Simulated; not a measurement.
# BaSn2

Computed with an electronic-structure code (plane waves, PAW, 420 eV cutoff): PBEsol, scalar-relativistic, no spin polarisation, Γ-centred 8×8×6 mesh, 0.05 eV Gaussian smearing; PAW files: the program's generated set soft_2.

```xyz
3
Lattice="4.6823 0.0000 0.0000 -2.3411 4.0550 0.0000 0.0000 0.0000 5.4211" Properties=species:S:1:pos:R:3 pbc="T T T"
Ba    0.0000    0.0000    2.7106
Sn    2.3411    1.3517    4.8557
Sn    0.0000    2.7033    0.5654
```

The chain of runs began from a measured cell (COD), expanded in volume.

Cell and atoms are those of this level's equilibrium.

Path: Γ–M–K–Γ–A–L–H–A | L–M | H–K, with Γ = (0.000, 0.000, 0.000), M = (0.500, 0.000, 0.000), K = (0.333, 0.333, 0.000), A = (0.000, 0.000, 0.500), L = (0.500, 0.000, 0.500), H = (0.333, 0.333, 0.500) in reciprocal vectors of the calculation's cell.

Q: Is it a metal or an insulator, and if it has a gap, where are the band edges on this path?

A: A metal: bands cross the Fermi level.

Bands as a text map, energy in eV from the Fermi level (dashes), each leg drawn with the same width:
```
  5.57 |** ************ *   ***  *** **** ***    **  * ** ***** ******   **
  5.14 |* * *          *  ** *   **     **       ******     ****   **      
  4.71 | * *            *   * *  * ****** *******   * *********            
  4.29 |  *   *******   ****   **        ********  * *    *********        
  3.86 | **  **  **  ***  ***  *        **     ****   *            **    **
  3.43 |**  **     *** *   ****        **  **   ***** *   **       ******* 
  3.00 |*****      *    *   ***        ****  ***    ** *    * **      ***  
  2.57 |***   ***** **************    *  ********* * ***  ****  ***    ****
  2.14 |   * *    **    ** *     ******** ****   ** ******** **    *****   
  1.71 |*****   *** ***  ******    ** *       ***  *   * *     **    *  ***
  1.29 |  ****** *  ** **   *  **  *** *      * *****   **      *****      
  0.86 |  *   ***  *     ***     **   ********       *  * ***    **        
  0.43 | * ***   **         * *** *****               ** *   **            
  0.00 |*-----***------------*-------*------------------*------****--------
 -0.43 |     ****                  ** *                * *       **        
 -0.86 |   **    **      **     *****  *              *  *      *          
 -1.29 |***        **  **  *******   ** *            *  *      *           
 -1.71 | ****        **    **        * * *      *****  **    **    ********
 -2.14 |   * ********* ****             * *******  *  *   *** *****        
 -2.57 |    **           *            *  *****      ** *  ******           
 -3.00 |      ****                     ***    *********         *****      
 -3.43 |          **    *                                            ***   
 -3.86 |*           ****     **                                         ***
 -4.29 | *                  *  *                                           
 -4.71 |  *                *    **                                         
 -5.14 |   *              *       ******               ***                 
 -5.57 |    *                           *             *                    
 -6.00 |                 *               *           *                     
        Γ      M      K      Γ      A      L      H      AL       MH      K
```

These numbers lack spin–orbit coupling.

Timing: the PBEsol single point behind this (3 atoms in its input) took 13 s on 4 threads (processor not recorded). The command was `dft run input.yaml --threads 4 --pin off --max-ram 4096MiB --backend cpu --events-out ev --progress --plain --runs-dir out`. The program was a development build.
